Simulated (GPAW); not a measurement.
# TiPd (Pm-3m) in GPAW: single point with PBE

Aim: the single point of TiPd with PBE.

All numbers are computed with GPAW 26.7.0; they aren't measurements. Logs are shortened: lines on timing, memory, paths and dates and some standing lists are left out, and cuts for length are marked. The log counts tension as positive stress, the text compression.

## (1) Starting point

It takes space group Pm-3m (No. 221, cubic). The conventional cell has a = 3.180 Å, b = 3.180 Å, c = 3.180 Å, α = 90.00°, β = 90.00°, γ = 90.00°. Pd (site symmetry m-3m) has 8 Ti at 2.75 Å as nearest neighbours. Ti (site symmetry m-3m) is surrounded by 8 Pd at 2.75 Å.

## (2) Single point, PBE

Contents of run.py:

```python
from ase.io import read
from gpaw import PW
from gpaw.dft import DFT

atoms = read('TiPd.cif')

dft = DFT(atoms,
          mode=PW(600),
          xc='PBE',
          kpts={'size': (8, 8, 8), 'gamma': True},
          occupations={'name': 'fermi-dirac', 'width': 0.05},
          nbands=27,
          convergence={'density': 1e-05, 'energy': 1e-05},
          maxiter=150,
          txt='gpaw.txt')
print(f'Energy: {dft.calculate_energy():.6f} eV')
print('Forces (eV/A):')
print(dft.calculate_forces().round(4))
print('Stress (eV/A^3):', dft.calculate_stress().round(6))
dft.write_gpw_file('gs.gpw')
```

Contents of TiPd.cif:

```cif
data_TiPd
_cell_length_a 3.18000000
_cell_length_b 3.18000000
_cell_length_c 3.18000000
_cell_angle_alpha 90.00000000
_cell_angle_beta 90.00000000
_cell_angle_gamma 90.00000000
_space_group_name_H-M_alt 'P1'
_space_group_name_Hall 'P 1'
_space_group_IT_number 1
loop_
_space_group_symop_operation_xyz
'x,y,z'
loop_
_atom_site_label
_atom_site_type_symbol
_atom_site_symmetry_multiplicity
_atom_site_Wyckoff_symbol
_atom_site_fract_x
_atom_site_fract_y
_atom_site_fract_z
_atom_site_occupancy
Pd1 Pd 1 a 0.0000000000 0.0000000000 0.0000000000 1
Ti1 Ti 1 a 0.5000000000 0.5000000000 0.5000000000 1
```

Potentials or basis: GPAW PAW data sets (gpaw-data 1.2.1), pw.

On the command line:

```
> OMP_NUM_THREADS=1 python run.py
```

gpaw.txt:

```text
Diagonalizing LCAO Hamiltonian
Converting LCAO to pw mode
   .-------.
  /|       |
 * |       |
 | |  Ti   |
 | .-------.
 |/       /
 Pd------*

Atoms  # Å, Bohr magnetons
|   | symbol |        x |        y |        z |    initial magnetic moments |
|---|--------|----------|----------|----------|-----------------------------|
| 0 |     Pd | 0.000000 | 0.000000 | 0.000000 | ( 0.0000,  0.0000,  0.0000) |
| 1 |     Ti | 1.590000 | 1.590000 | 1.590000 | ( 0.0000,  0.0000,  0.0000) |

Unit cell  # Å
| periodic |        x |        y |        z |  lengths |    angles |
|----------|----------|----------|----------|----------|-----------|
|      yes | 3.180000 | 0.000000 | 0.000000 | 3.180000 | 90.000000 |
|      yes | 0.000000 | 3.180000 | 0.000000 | 3.180000 | 90.000000 |
|      yes | 0.000000 | 0.000000 | 3.180000 | 3.180000 | 90.000000 |

Number of symmetries: 48
Symmetry operations  # r_c * U_cc + t_c -> r_c
|    | kind |            matrix            |
|----|------|------------------------------|
|  0 |  E   |  1, 0, 0,  0, 1, 0,  0, 0, 1 |
|  1 |  σ   |  1, 0, 0,  0, 1, 0,  0, 0,-1 |
|  2 |  σ   |  1, 0, 0,  0, 0, 1,  0, 1, 0 |
|  3 |  C4  |  1, 0, 0,  0, 0, 1,  0,-1, 0 |
|  4 |  C4  |  1, 0, 0,  0, 0,-1,  0, 1, 0 |
|  5 |  σ   |  1, 0, 0,  0, 0,-1,  0,-1, 0 |
|  6 |  σ   |  1, 0, 0,  0,-1, 0,  0, 0, 1 |
|  7 |  C2  |  1, 0, 0,  0,-1, 0,  0, 0,-1 |
|  8 |  σ   |  0, 1, 0,  1, 0, 0,  0, 0, 1 |
|  9 |  C2  |  0, 1, 0,  1, 0, 0,  0, 0,-1 |
| 10 |  C3  |  0, 1, 0,  0, 0, 1,  1, 0, 0 |
| 11 |  S6  |  0, 1, 0,  0, 0, 1, -1, 0, 0 |
| 12 |  S6  |  0, 1, 0,  0, 0,-1,  1, 0, 0 |
| 13 |  C3  |  0, 1, 0,  0, 0,-1, -1, 0, 0 |
| 14 |  C4  |  0, 1, 0, -1, 0, 0,  0, 0, 1 |
| 15 |  S4  |  0, 1, 0, -1, 0, 0,  0, 0,-1 |
| 16 |  C3  |  0, 0, 1,  1, 0, 0,  0, 1, 0 |
| 17 |  S6  |  0, 0, 1,  1, 0, 0,  0,-1, 0 |
| 18 |  σ   |  0, 0, 1,  0, 1, 0,  1, 0, 0 |
| 19 |  C4  |  0, 0, 1,  0, 1, 0, -1, 0, 0 |
| 20 |  C2  |  0, 0, 1,  0,-1, 0,  1, 0, 0 |
| 21 |  S4  |  0, 0, 1,  0,-1, 0, -1, 0, 0 |
| 22 |  S6  |  0, 0, 1, -1, 0, 0,  0, 1, 0 |
| 23 |  C3  |  0, 0, 1, -1, 0, 0,  0,-1, 0 |
| 24 |  S6  |  0, 0,-1,  1, 0, 0,  0, 1, 0 |
| 25 |  C3  |  0, 0,-1,  1, 0, 0,  0,-1, 0 |
| 26 |  C4  |  0, 0,-1,  0, 1, 0,  1, 0, 0 |
| 27 |  σ   |  0, 0,-1,  0, 1, 0, -1, 0, 0 |
| 28 |  S4  |  0, 0,-1,  0,-1, 0,  1, 0, 0 |
| 29 |  C2  |  0, 0,-1,  0,-1, 0, -1, 0, 0 |
| 30 |  C3  |  0, 0,-1, -1, 0, 0,  0, 1, 0 |
| 31 |  S6  |  0, 0,-1, -1, 0, 0,  0,-1, 0 |
| 32 |  C4  |  0,-1, 0,  1, 0, 0,  0, 0, 1 |
| 33 |  S4  |  0,-1, 0,  1, 0, 0,  0, 0,-1 |
| 34 |  S6  |  0,-1, 0,  0, 0, 1,  1, 0, 0 |
| 35 |  C3  |  0,-1, 0,  0, 0, 1, -1, 0, 0 |
| 36 |  C3  |  0,-1, 0,  0, 0,-1,  1, 0, 0 |
| 37 |  S6  |  0,-1, 0,  0, 0,-1, -1, 0, 0 |
| 38 |  σ   |  0,-1, 0, -1, 0, 0,  0, 0, 1 |
| 39 |  C2  |  0,-1, 0, -1, 0, 0,  0, 0,-1 |
| 40 |  σ   | -1, 0, 0,  0, 1, 0,  0, 0, 1 |
| 41 |  C2  | -1, 0, 0,  0, 1, 0,  0, 0,-1 |
| 42 |  C2  | -1, 0, 0,  0, 0, 1,  0, 1, 0 |
| 43 |  S4  | -1, 0, 0,  0, 0, 1,  0,-1, 0 |
| 44 |  S4  | -1, 0, 0,  0, 0,-1,  0, 1, 0 |
| 45 |  C2  | -1, 0, 0,  0, 0,-1,  0,-1, 0 |
| 46 |  C2  | -1, 0, 0,  0,-1, 0,  0, 0, 1 |
| 47 |  i   | -1, 0, 0,  0,-1, 0,  0, 0,-1 |

BZ-sampling:
  Number of BZ points: 512
  Number of IBZ points: 35

  Monkhorst-Pack size: [8, 8, 8]
  Monkhorst-Pack shift: [0.0625, 0.0625, 0.0625]

K-points  # in reciprocal-cell coordinates
|     |                                coordinates |     weight |
|-----|--------------------------------------------|------------|
|   0 | (  0.00000000,   0.00000000,   0.00000000) | 0.00195312 |
|   1 | (  0.12500000,   0.00000000,   0.00000000) | 0.01171875 |
|   2 | (  0.12500000,   0.12500000,   0.00000000) | 0.02343750 |
|   3 | (  0.12500000,   0.12500000,   0.12500000) | 0.01562500 |
|   4 | (  0.25000000,   0.00000000,   0.00000000) | 0.01171875 |
|   5 | (  0.25000000,   0.12500000,   0.00000000) | 0.04687500 |
|   6 | (  0.25000000,   0.12500000,   0.12500000) | 0.04687500 |
|   7 | (  0.25000000,   0.25000000,   0.00000000) | 0.02343750 |
|   8 | (  0.25000000,   0.25000000,   0.12500000) | 0.04687500 |
|   9 | (  0.25000000,   0.25000000,   0.25000000) | 0.01562500 |
| ... |                                            |            |
|  34 | (  0.50000000,   0.50000000,   0.50000000) | 0.00195312 |

Plane wave coefficients: 1108
Cutoff: 600.0 eV

Spin-components: 1 (collinear spins)
Bands:           27
Projectors:      12
Spin-degeneracy: 2
Datatype:        complex128

Parallelization:
  kpt:    1
  domain: 1
  band:   1

Density:
  Valence electrons: 28.0
  Components: 1
  Grid points: [18 18 18]
  Charge: 0.0  # |e|

Potential:
  Grid points: [18 18 18]

species:
  Pd:
    name:    Palladium
    Z:       46.0
    valence: 16
    core:    30
    charge:  0.0  # [|e|]
    compensation charges:
      type: gauss
      rc: 0.38  # [Å]
      lmax: 2
    cutoffs:
      filter: 2.38  # [Å]
      core: 2.28  # [Å]
    projectors
    | kind |    occ | energy [eV] | rcut [Å] |
    |------|--------|-------------|----------|
    |   5s |  0.000 |      -3.315 |    1.228 |
    |   4p |  6.000 |     -51.209 |    1.360 |
    |   5p |  0.000 |      -0.314 |    1.360 |
    |   4d | 10.000 |      -4.047 |    1.228 |
    |    s |        |      23.896 |    1.228 |
    |    d |        |      23.165 |    1.228 |

    Using partial waves for Pd as LCAO basis

  Ti:
    name:    Titanium
    Z:       22.0
    valence: 12
    core:    10
    charge:  0.0  # [|e|]
    compensation charges:
      type: gauss
      rc: 0.38  # [Å]
      lmax: 2
    cutoffs:
      filter: 2.23  # [Å]
      core: 1.02  # [Å]
    projectors
    | kind |    occ | energy [eV] | rcut [Å] |
    |------|--------|-------------|----------|
    |   3s |  2.000 |     -62.623 |    1.270 |
    |   4s |  2.000 |      -4.466 |    1.270 |
    |   3p |  6.000 |     -38.862 |    1.058 |
    |   4p |  0.000 |      -1.466 |    1.058 |
    |   3d |  2.000 |      -4.258 |    1.058 |
    |    d |        |      22.953 |    1.058 |

    Using partial waves for Ti as LCAO basis

Reference energy: -160451.505000  # eV

eigensolver:
  PPCG
  Converge bands: occupied
  niter=2

density mixing:
  MSR1-Mixer
  Pratt-step length: 0.05
  Maximum mixing coefficient: 0.75
  Old densities: 10
  SVD Regularization: 0.005
  Good broyden scale: 1.0
  Trust region scale: 1.0
  Backstep threshold: 4.0
  History deletion threshold: 6.0
  Fourier metric: weight=20.0, sigma=0.015

occupation numbers:
  Fermi-Dirac:
    width: 0.0500  # eV

poisson solver:
  ecut: 4800.0  # eV

xc functional:
  name: PBE with 2 nearest neighbor stencil

convergence criteria:
- Maximum integral of absolute [dens]ity change: 1e-05 electrons / valence electron
- Maximum [total energy] change in last 3 cyles: 1e-05 eV / valence electron
- Maximum integral of absolute [eigenst]ate change: 4e-08 eV^2 / valence electron
maximum number of iterations: 150

SCF iterations
|iter     | |      energy | eigst |  dens |
|---------|-|-------------|-------|-------|
|iter:   1| |  -16.704774 | +0.11 |       |
|iter:   2| |  -12.944275 | -1.49 | -0.65 |
|iter:   3| |  -12.153335 | -2.03 | -1.04 |
|iter:   4| |  -11.570434 | -1.64 | -1.19 |
|iter:   5| |  -11.502031 | -2.51 | -1.62 |
|iter:   6| |  -11.474298 | -3.52 | -1.88 |
|iter:   7| |  -11.471645 | -3.32 | -2.17 |
|iter:   8| |  -11.467006 | -4.18 | -2.28 |
|iter:   9| |  -11.466606 | -4.99 | -2.75 |
|iter:  10| |  -11.466620 | -6.43 | -3.44 |
|iter:  11| |  -11.466641c| -6.88 | -3.79 |
|iter:  12| |  -11.466641c| -7.83c| -5.04c|
SCF steps: 12
Energy contributions relative to reference atoms: (reference = -160451.505000)

Energy contributions:
  Kinetic:          -0.997526
  Coulomb:          -5.163675
  Zero:             -0.053472
  External:          0.000000
  Xc:               -5.237311
  Entropy:          -0.029313
  Spinorbit:         0.000000
  ----------------------------
  Free energy:     -11.481298
  Extrapolated:    -11.466641

Forces  # eV/Ang
|        x |        y |       z |
|----------|----------|---------|
|  0.00000 |  0.00000 | 0.00000 |  # Pd   0
| -0.00000 | -0.00000 | 0.00000 |  # Ti   1

Stress tensor  # eV/Ang^3
|         x |         y |        z |
|-----------|-----------|----------|
|  0.003618 | -0.000000 | 0.000000 |
| -0.000000 |  0.003618 | 0.000000 |
|  0.000000 |  0.000000 | 0.003618 |

Writing to gs.gpw (mode='')

  __  _  _
 | _ |_)|_||  |
 |__||  | ||/\| - 26.7.0

Input parameters:
  mode=PW(ecut=600.0),
  convergence={'density': 1e-05, 'energy': 1e-05},
  kpts=MonkhorstPack(size=(8, 8, 8), gamma=True),
  maxiter=150,
  nbands=27,
  occupations=Occupations(name='fermi-dirac', width=0.05),
  xc=XC(name='PBE')
# Writing to gs.gpw (mode='')
```

Wall time 12 s (1 thread of AMD EPYC 9R45 (Zen 5), shared host); peak memory 0.16 GiB.

Results:

* Free energy: -11.4813 eV
* Pressure: -0.6 GPa
* Band gap on the k mesh: none (metal or under the smearing width)

Levels at points of the mesh, in eV from the Fermi level:
```tsv
k point	band 12	band 13	band 14	band 15	band 16	band 17
(0.00, 0.00, 0.00)	-2.96	-2.96	0.47	0.47	2.13	2.13
(0.50, 0.00, 0.00)	-3.26	-2.57	-0.81	-0.53	0.39	0.39
(0.50, 0.50, 0.00)	-1.91	-0.69	0.50	0.50	0.90	2.16
(0.50, 0.50, 0.50)	-1.86	-1.63	-1.63	-1.63	2.33	2.33
```
